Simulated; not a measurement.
## Relaxing lutetium (hcp)

Computed with an electronic-structure code, DFT, RPBE, plane waves (420 eV) with PAW, scalar-relativistic. The PAW files were generated under PBE, with cores re-solved for the functional.

k-point mesh 10×10×6, Fermi-Dirac smearing 0.1 eV, no spin polarisation. Cell and atoms relax.

Starting structure:

```
CELL_PARAMETERS angstrom
3.50310 0.00000 0.00000
-1.75155 3.03377 0.00000
0.00000 0.00000 5.55090
ATOMIC_POSITIONS crystal
Lu 0.33333 0.66667 0.25000
Lu 0.66667 0.33333 0.75000
```

Problem. What cell does the relaxation end in?

Solution. P6_3/mmc with a = 3.556 Å, c = 5.579 Å (c/a = 1.569); 30.55 Å³ per atom against 29.50 at the start (3.6 %).

Problem. How much energy does the relaxation gain?

Solution. 5.6 meV per atom.

Cost: the RPBE relaxation behind this (2 atoms in its input) needed 25 s on one thread (processor not recorded). The program was a development build.
